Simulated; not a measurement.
I need a phonon calculation by linear response of GaP, space group P6_3mc. Use the program through its Python package. Level of theory: LDA, PAW, cutoff 420 eV, 6×6×4 k-points, fixed occupations.

```
CELL_PARAMETERS angstrom
3.84172 0.00000 0.00000
-1.92086 3.32703 0.00000
0.00000 0.00000 6.33293
ATOMIC_POSITIONS crystal
Ga 0.66667 0.33333 0.50005
Ga 0.33333 0.66667 0.00005
P 0.66667 0.33333 0.87395
P 0.33333 0.66667 0.37395
```

The script, `gap.py`:
```python
"""DFPT phonons of GaP."""

from pathlib import Path

import dft as az
import numpy as np

xtal = (
    az.Lattice.of((3.841719, 0.0, 0.0), (-1.920859, 3.327026, 0.0), (0.0, 0.0, 6.332933))
    .atom("Ga", (2 / 3, 1 / 3, 0.500054))
    .atom("Ga", (1 / 3, 2 / 3, 5.4e-05))
    .atom("P", (2 / 3, 1 / 3, 0.873946))
    .atom("P", (1 / 3, 2 / 3, 0.373946))
)

base = xtal.calculation().functional("lda").occupations("fixed").basis(420).kpoints(6, 6, 4).phonons("dfpt")
res = base.run(threads=1, runs_dir="runs")
ph = res.phonons

print("Gamma modes (1/cm):", " ".join(f"{w:.1f}" for w in ph.gamma_omega_inv_cm))
print("in meV:", " ".join(f"{w * 0.1239842:.2f}" for w in ph.gamma_omega_inv_cm))
```

Output of `python gap.py`:
```text
Gamma modes (1/cm): 0.0 0.0 0.0 78.0 78.0 225.9 340.4 340.4 348.0 351.6 351.6 358.0
in meV: 0.00 0.00 0.00 9.67 9.67 28.01 42.21 42.21 43.15 43.59 43.59 44.39
```

Notes:
- The cell isn't relaxed first, so the values belong to this volume.
- No non-analytic term is added, so at the zone centre the longitudinal optical modes of a polar crystal aren't split off.
- The structure comes from a database of computed cells and needn't be a stable or known phase.
- The structure is taken as given; imaginary modes can come from an unrelaxed or unstable start.
- Hardware and time: 43 s on 1 thread of Arm Neoverse V2 (shared host), peak memory 0.66 GiB.
